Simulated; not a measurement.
**MoSe2: response to strain**

Aim: deform MoSe2 (equal xx and yy strain of +1 %) and compute stress, forces and field gradients with LAPW, PAW and all-electron datasets made for the crystal.

Program: an electronic-structure code. Level of theory: DFT LDA, scalar-relativistic. These are calculated values, not measurements.

## (1) The starting structure

The structure is trigonal, space group R3m (No. 160). The conventional cell has a = 3.292 Å, b = 3.292 Å, c = 19.392 Å, α = 90.00°, β = 90.00°, γ = 120.00°. Mo (site symmetry 3m) has 6 Se at 2.49 Å as nearest neighbours. Se (site symmetry 3m) is surrounded by 3 Mo at 2.49 Å.

As a file:

```xyz
3
Lattice="1.6460 0.9503 6.4640 -1.6460 0.9503 6.4640 0.0000 -1.9006 6.4640" Properties=species:S:1:pos:R:3 pbc="T T T"
Mo    0.0000    0.0000   12.9286
Se    0.0000    0.0000    4.8551
Se    0.0000    0.0000    8.0806
```

Atoms are numbered in the order of the input: Mo1, Se2, Se3.

## (2) After the deformation

Space group R3m before, R3m after.

## (3) All-electron LAPW

File input.yaml:

```yaml
crystal:
  lattice:
    - [1.6624609558, 0.9598222803, 6.464]
    - [-1.6624609558, 0.9598222803, 6.464]
    - [0.0, -1.9196445607, 6.464]
  atoms:
    - { symbol: Mo, position: [0.6667, 0.6667, 0.6667] }
    - { symbol: Se, position: [0.2503666667, 0.2503666667, 0.2503666667] }
    - { symbol: Se, position: [0.4167, 0.4167, 0.4167] }
kpoints:
  mp_grid: { grid: [13, 13, 13] }
  band_path:
    path:
      - [0.0, 0.0, 0.0]
      - [-0.5, -0.5, -0.5]
      - [-0.5, -0.1813656636, -0.8186343364]
      - [-0.1813656636, 0.1813656636, -0.5]
      - [0.0, 0.0, -0.5]
      - [0.0, 0.0, 0.0]
      - [0.0, 0.3406828318, -0.3406828318]
      - [-0.3406828318, 0.0, -0.6593171682]
      - [-0.5, 0.0, -0.5]
    npoints: 5
scf:
  occupations: { method: fermi_dirac, width: 0.08 }
hamiltonian:
  xc: lda
  pseudopotentials: { kind: all_electron, lapw: { basis_error: 0.001 } }
output:
  forces: true
  stress: true
  eigenvalues: true
```

Launch:

```console
$ dft run input.yaml --threads 1 --pin off --max-ram 6144MiB --backend cpu --events-out ev --progress --plain --runs-dir out
```

Output, shortened:

```text
LAPW: plane waves up to 8.744 Å⁻¹, error target 1.0e-3 eV per atom; small_component_spin mean_spin; Se in spheres of 1.236 Å, 24 of its electrons in bands, Dirac shells []; Mo in spheres of 1.269 Å, 30 of its electrons in bands, Dirac shells []
[...]
Pseudopotentials: kind: all_electron
Pseudopotential: Mo, LAPW, valence charge 30, Koelling and Harmon's equation, gaussian nucleus
Pseudopotential: Se, LAPW, valence charge 24, Koelling and Harmon's equation, gaussian nucleus
Functional definition: SPW92
[...]
Crystal: 3 atoms, lattice volume = 61.886 Å³
Basis set: ecut = 291.291044319795 eV, 713 PW (Γ), FFT grids on a1−a3, a2−a3, a3, exchange–correlation at level 2
Bands: 47, of which v1, the nominal top of the filled ones, is band 39 counted from 1 (38 counted from 0)
Symmetry: 6 space group operations
Space group: R3m (ITA 160), of the structure as read, at distance tolerance 4.0e-5 Å
k-points: 231 of 2197 (time reversal used)
[...]
SCF iter   1: F=—  HF=-242147.855762 eV  |F-HF|=—  |Δ(HF+E_count)|=         —  Δρ=5.10e-2  dr2=2.18e0  ethr=2.79e-3  ⟨swp⟩=2.0  Hψ=67363  notcnv=0
[...]
the basis was enlarged: its passes take 169.2 KiB over the memory plan, 1 of 1 planned eigensolver slots
[...]
SCF iter  11: F=-242146.875881 eV  HF=-242146.875881 eV  |F-HF|=5.82e-10  |Δ(HF+E_count)|=   1.94e-8  Δρ=2.91e-6  dr2=7.84e-9  ethr=9.28e-11  ⟨swp⟩=2.1  Hψ=32169  notcnv=0
[...]
NSCF: frozen V_eff on 41 k-points
SCF converged after 11 iterations
Free energy (F): -242146.875881 eV
[...]
E sigma→0 (E₀):  -242146.875769 eV
Entropy (-TS):   -0.000222 eV (-0.074 meV/atom)
Fermi energy:    13.271173 eV
[...]
--- Forces (eV/Å), atoms counted from 1 ---
  atom   1  Mo     0.00000000    -0.00000000     0.10180119
  atom   2  Se     0.00000000     0.00000000    -0.39472482
  atom   3  Se     0.00000000    -0.00000000     0.29293183
[...]
--- Stress (GPa, compression-positive) ---
       -4.012827       0.000000       0.000000
        0.000000      -4.012827      -0.000000
        0.000000      -0.000000       1.637445
  P = ⅓ Tr σ = -2.1294 GPa (-21.294 kbar)
--- Band table (eV; the first three rows and the last of 231) ---
[...]
```

Wall time 3 min (1 thread of Intel Xeon 6975P-C (Granite Rapids), shared host); peak memory 1.2 GiB.

Read from it: pressure -2.13 GPa; gap 0.73 eV, indirect from T to S0–S2; largest force 0.395 eV/Å.

## (4) PAW on the default files

File input.yaml:

```yaml
crystal:
  lattice:
    - [1.6624609558, 0.9598222803, 6.464]
    - [-1.6624609558, 0.9598222803, 6.464]
    - [0.0, -1.9196445607, 6.464]
  atoms:
    - { symbol: Mo, position: [0.6667, 0.6667, 0.6667] }
    - { symbol: Se, position: [0.2503666667, 0.2503666667, 0.2503666667] }
    - { symbol: Se, position: [0.4167, 0.4167, 0.4167] }
kpoints:
  mp_grid: { grid: [13, 13, 13] }
scf:
  occupations: { method: fermi_dirac, width: 0.08 }
hamiltonian:
  xc: lda
  pseudopotentials: { kind: paw }
output:
  forces: true
  stress: true
  eigenvalues: true
  efg: { contact_densities: true }
  write_density: true
  write_potential: true
  elf: true
  volumetric_format: npy
```

Launch:

```console
$ dft run input.yaml --threads 1 --pin off --max-ram 6144MiB --backend cpu --events-out ev --progress --plain --runs-dir out
```

Output, shortened:

```text
[...]
Mo: output.efg is read without spin–orbit coupling, which moves field gradients at and beside such atoms by some per cent and up to a factor of two; PAW files take it under magnetization.noncollinear and magnetization.spin_orbit
[...]
Pseudopotentials: kind: paw
Pseudopotential: Mo, paw, valence charge 14, recommended cutoff 420 eV (normal)
Pseudopotential: Se, paw, valence charge 16, recommended cutoff 420 eV (normal)
Functional definition: SPW92
[...]
Crystal: 3 atoms, lattice volume = 61.886 Å³
Basis set: ecut = 420 eV, 1233 PW (Γ), FFT grids on a1−a2, a2, −a2+a3
Bands: 28, of which v1, the nominal top of the filled ones, is band 23 counted from 1 (22 counted from 0)
Symmetry: 6 space group operations
Space group: R3m (ITA 160), of the structure as read, at distance tolerance 4.0e-5 Å
k-points: 231 of 2197 (time reversal used)
[...]
  atom   1  Mo     0.00000000    -0.00000000     0.10163646
  atom   2  Se     0.00000000     0.00000000    -0.39058543
  atom   3  Se    -0.00000000    -0.00000000     0.28892246
[...]
--- Stress (GPa, compression-positive) ---
       -4.043848      -0.000000       0.000000
        0.000000      -4.043848      -0.000000
        0.000000      -0.000000       1.599366
  P = ⅓ Tr σ = -2.1628 GPa (-21.628 kbar)
--- PAW observables at the nuclei: V_zz in 10²¹ V/m², potentials from the cell's mean, atoms counted from 1 ---
  atom   1  Mo V_zz =    -8.382570   η = 0.0000   by run symmetry: allowed
            electrostatic potential = -6352.431437 V   contact ρ = 592707.448584 e/Å³
  atom   2  Se V_zz =   -11.022063   η = 0.0000   by run symmetry: allowed
            electrostatic potential = -4713.641385 V   contact ρ = 261631.908987 e/Å³
  atom   3  Se V_zz =   -11.186394   η = 0.0000   by run symmetry: allowed
            electrostatic potential = -4713.639707 V   contact ρ = 261631.976996 e/Å³
--- Band table (eV; the first three rows and the last of 231) ---
[...]
```

It took 25 s on 1 thread of Intel Xeon 6975P-C (Granite Rapids), shared host; peak memory 0.68 GiB.

Result: pressure -2.16 GPa; gap on the k mesh 0.79 eV (an odd mesh misses the zone boundary); largest force 0.391 eV/Å; Vzz Mo1 -8.38 (η = 0.00), Se2 -11.02 (η = 0.00), Se3 -11.19 (η = 0.00) (10²¹ V/m²).

The fields are shown in the conventional cell of this run's space group, carried over from its grid by interpolation.

Density in a lattice plane of the grid's cell (edges 3.32 and 19.39 Å, at 0.000 of the third edge), which holds Mo and Se.

Values in e/Å³, 12 rows by 6 columns:
```
 0.07  0.14  0.40  0.62  0.39  0.14
 0.01  0.02  0.04  0.05  0.04  0.02
 0.15  0.20  0.39  0.54  0.39  0.20
 6.46  4.25  0.44  0.20  0.44  4.25
 0.15  0.20  0.39  0.55  0.39  0.20
 0.07  0.06  0.04  0.03  0.04  0.06
40.57  5.01  0.41  0.15  0.41  5.01
 0.22  0.24  0.41  0.71  0.41  0.24
40.93  4.87  0.40  0.15  0.40  4.89
 0.08  0.06  0.04  0.04  0.04  0.06
 0.07  0.14  0.40  0.62  0.39  0.14
 0.13  0.18  0.41  0.74  0.41  0.18
```
Columns run along the first of these edges and rows up along the second, over one cell in 6 and 12 even steps from the bottom left corner. Atoms in the plane (fractional): Mo at (1.00, 0.67), Se at (0.00, 0.25), Se at (0.00, 0.42).

ELF in the same plane.

Ten even steps from ' ' (0.01) to '@' (0.88):
```
..::++##++::
  ::##%%##::
    ..::..  
    ==**==  
::--######--
##==--++--==
**##::--::##
::--######--
  ..**%%**..
--..      ..
@@@@**  **@@
::####::####
----::::::--
****--..--**
..####..####
@@@@==  ==@@
    ..--..  
  ::##%%##::
..::++##++::
==--::--::--
```
Columns run along the first of these edges and rows up along the second, over one cell in 6 and 20 even steps from the bottom left corner. Atoms in the plane (fractional): Mo at (1.00, 0.67), Se at (0.00, 0.25), Se at (0.00, 0.42).

Both are smooth fields of the valence electrons: close to the nuclei they are not physical.

Maxima of ELF outside the ion cores: 0.89 beside Se, off the lines to its neighbours, 0.9 Å from Se; 0.79 on the Se–Mo line, 0.9 Å from Se.

## (5) Datasets made for this crystal

Edit input.yaml of step 4 so:

```diff
@@ -15,3 +15,3 @@
   xc: lda
-  pseudopotentials: { kind: paw }
+  pseudopotentials: { kind: all_electron, datasets: crystal }
 output:
@@ -21,5 +21 @@
   efg: { contact_densities: true }
-  write_density: true
-  write_potential: true
-  elf: true
-  volumetric_format: npy
```

Launch:

```console
$ dft run input.yaml --threads 1 --pin off --max-ram 6144MiB --backend cpu --events-out ev --progress --plain --runs-dir out
```

Output, shortened:

```text
[...]
band count auto-derived: 15 (N_el = 18.0; filled up to band 9; 13 by the electrons, moments and atoms)
Mo: output.efg is read without spin–orbit coupling, which moves field gradients at and beside such atoms by some per cent and up to a factor of two; PAW files take it under magnetization.noncollinear and magnetization.spin_orbit
[...]
Pseudopotentials: kind: all_electron
Pseudopotential: Mo, paw, valence charge 14, recommended cutoff 280 eV (normal), Koelling and Harmon's equation, gaussian nucleus
Pseudopotential: Se, paw, valence charge 16, recommended cutoff 280 eV (normal), Koelling and Harmon's equation, gaussian nucleus
Functional definition: SPW92
[...]
Crystal: 3 atoms, lattice volume = 61.886 Å³
Basis set: ecut = 280 eV, 659 PW (Γ), FFT grids on a1−a3, a2−a3, a3
Bands: 15, of which v1, the nominal top of the filled ones, is band 9 counted from 1 (8 counted from 0)
[...]
       -4.015717       0.000000       0.000000
        0.000000      -4.015717      -0.000000
        0.000000      -0.000000       1.635193
  P = ⅓ Tr σ = -2.1321 GPa (-21.321 kbar)
  It holds what live shells' own plane waves past their cutoff add
--- PAW observables at the nuclei: V_zz in 10²¹ V/m², potentials from the cell's mean, atoms counted from 1 ---
  atom   1  Mo V_zz =    -8.486899   η = 0.0000   by run symmetry: allowed
            electrostatic potential = -6348.455813 V   contact ρ = 592749.090207 e/Å³
  atom   2  Se V_zz =   -11.157376   η = 0.0000   by run symmetry: allowed
            electrostatic potential = -4710.117084 V   contact ρ = 261697.594991 e/Å³
  atom   3  Se V_zz =   -11.311153   η = 0.0000   by run symmetry: allowed
            electrostatic potential = -4710.116138 V   contact ρ = 261697.648269 e/Å³
--- Band table (eV; the first three rows and the last of 231) ---
  k-point 0: bands = ["-2.0456", "-0.6000", "6.3893", "10.0100", "10.0100", "11.0405", "11.0405", "11.9195", "12.1314", "15.1944", "15.1944", "15.6629", "15.6629"]
[...]
```

Run time: 43 s. Hardware: 1 thread of Intel Xeon 6975P-C (Granite Rapids), shared host; peak memory 1.5 GiB.

Result: pressure -2.13 GPa; gap on the k mesh 0.80 eV (an odd mesh misses the zone boundary); largest force 0.395 eV/Å; Vzz Mo1 -8.49 (η = 0.00), Se2 -11.16 (η = 0.00), Se3 -11.31 (η = 0.00) (10²¹ V/m²).

## (6) Side by side

Stress (GPa, compression positive):

```csv
method,xx,yy,zz,yz,xz,xy
LAPW,-4.01,-4.01,1.64,0.00,0.00,0.00
PAW,-4.04,-4.04,1.60,0.00,0.00,0.00
crystal datasets,-4.02,-4.02,1.64,0.00,0.00,0.00
```

Forces (eV/Å):

```csv
atom,LAPW x,LAPW y,LAPW z,PAW x,PAW y,PAW z,crystal datasets x,crystal datasets y,crystal datasets z
Mo1,0.000,0.000,0.102,0.000,0.000,0.102,0.000,0.000,0.102
Se2,0.000,0.000,-0.395,0.000,0.000,-0.391,0.000,0.000,-0.395
Se3,0.000,0.000,0.293,0.000,0.000,0.289,0.000,0.000,0.293
```

```
          method  pressure (GPa)  gap on the k mesh (eV)  largest force (eV/Å)  Vzz Mo1 (10²¹ V/m²)  Vzz Se2 (10²¹ V/m²)  Vzz Se3 (10²¹ V/m²)  SCF cycles, all passes
            LAPW           -2.13                    0.80                 0.395                    –                    –                    –                      11
             PAW           -2.16                    0.79                 0.391                -8.38               -11.02               -11.19                       7
crystal datasets           -2.13                    0.80                 0.395                -8.49               -11.16               -11.31                      11
```

## (7) Summary of results

```
                                 quantity                                              value
                                 pressure  LAPW -2.13, PAW -2.16, crystal datasets -2.13 GPa
largest shear or deviatoric stress (LAPW)                                           3.77 GPa
```

The largest part of the stress beyond the pressure is 3.77 GPa in size, in the zz component; the atoms are carried along and not relaxed. No run of the undeformed cell stands beside it, so the pressure holds what the given cell had before the change. PAW: stress within 0.04 GPa of LAPW, forces within 4 meV/Å. Crystal datasets: stress within 0.01 GPa of LAPW, forces within 1 meV/Å.
